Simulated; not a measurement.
Does AlGaP2 in R3m form from AlP and GaP?

Plane-wave DFT with scalar-relativistic PAW potentials, cutoff 420 eV, Γ-centred meshes chosen by cell and gap, Gaussian smearing with energies taken to zero width. Every cell was relaxed (cell and atoms) in a run of its own, within the symmetry of its start. Functional: PBEsol.

The ternary relaxed to R3m, 4 atoms in the computed cell, a = 3.858 Å, c = 18.900 Å; sites (symmetry × multiplicity) Al 3m × 3, Ga 3m × 3, P 3m × 3 + 3m × 3.

Total energies hold large constants for each element; a whole number of eV per atom of each element is taken off below, which cancels in a balanced reaction.

```tsv
compound	lowest structure computed	structures tried	V (Å³/atom)	gap on mesh (eV)	E (eV per formula unit, common shift removed)
AlGaP2	R3m	2	20.30	1.45	-1.7803
AlP	F-43m	2	20.47	1.45	-0.7345
GaP	F-43m	3	20.10	1.47	-1.0570
```

Task: Balance the reaction and work out its energy at 0 K.

Result: The balance is AlP + GaP → AlGaP2. ΔE = 0.011 eV per formula unit, 2.8 meV/atom, and the volume changes by 0.1 %. This form of the ternary lies above these binaries, so at 0 K it is at best metastable, by at least this much: a few tens of meV per atom are within reach of entropy at synthesis temperatures (k_BT is 86 meV at 1000 K), though mixing entropy favours a disordered solid solution, not this ordered cell. Against the elements it is bound by 0.49 eV/atom, many times the size of this reaction energy: the binaries together are bound more strongly still, and stability is decided by the small difference. A lower form of a binary that wasn't tried would raise the value, and a lower form of the ternary would lower it.

Timing: 6 timed runs behind this needed 0.42 to 89 s of wall time each (median 5.3 s), on 1 to 4 threads of various Arm Neoverse and Intel Xeon processors (where recorded). Launch command of the longest: `dft run input.yaml --threads 1 --pin off --max-ram 2560MiB --backend cpu --events-out ev --progress --plain --runs-dir out`. Some hosts were shared with other jobs. The program was a development build.
